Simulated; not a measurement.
# Calculated electric field gradients for AlCuCl₄

The cell is a computed structure from the Materials Project (it need not be an observed phase), ions relaxed with PBE at fixed cell.

```cif
data_AlCuCl4
_symmetry_space_group_name_H-M 'P-42c'
_symmetry_Int_Tables_number 112
_cell_length_a 5.4351
_cell_length_b 5.4351
_cell_length_c 9.9769
_cell_angle_alpha 90.000
_cell_angle_beta 90.000
_cell_angle_gamma 90.000
loop_
_atom_site_label
_atom_site_type_symbol
_atom_site_symmetry_multiplicity
_atom_site_Wyckoff_symbol
_atom_site_fract_x
_atom_site_fract_y
_atom_site_fract_z
Al Al 2 d 0.0000 0.5000 0.2500
Cu Cu 2 e 0.0000 0.0000 0.0000
Cl Cl 8 n 0.2708 0.2357 0.8725
```

One atom of each set is listed.

The numbers come from a DFT calculation (PBE, plane waves and PAW, scalar-relativistic, 420 eV cutoff, Γ-centred 5×5×3 k-points, Fermi–Dirac smearing 0.02 eV).

C_Q = eQV_zz/h, which is 24.18 MHz for Q = 1 b and V_zz = 10²¹ V/m²; η = (V_xx − V_yy)/V_zz. ν_Q = 3|C_Q|/[2I(2I − 1)].

27Al: I = 5/2, Q = 146.6 mb; ⁶⁵Cu: I = 3/2, Q = -204.0 mb; 35Cl: I = 3/2, Q = -81.12 mb. Quadrupole moments are those of Pyykkö's year-2017 table.

| site | atoms | first shell | C_Q (MHz) | η | ν_Q (MHz) |
| --- | --- | --- | --- | --- | --- |
| Al | 2 | 4 Cl at 2.16 Å | 0.542 | 0.21 | 0.081 |
| Cu | 2 | 4 Cl at 2.33 Å | 1.84 | 0.00 | 0.922 |
| Cl | 8 | 1 Al at 2.16 Å, 1 Cu at 2.33 Å, angle 110° | -23.8 | 0.84 | 11.9 |

An axis of threefold or higher order runs through Cu, so V_zz lies along it and η is zero.

The relaxation (3 steps) took 62 s of wall time (62 s of CPU time) and 0.58 GiB at its peak, on 1 thread of Arm Neoverse V1 (aarch64; 8 cores open to the job, memory cap 2.5 GiB, no GPU), a shared host with a load of 0.5 a core.
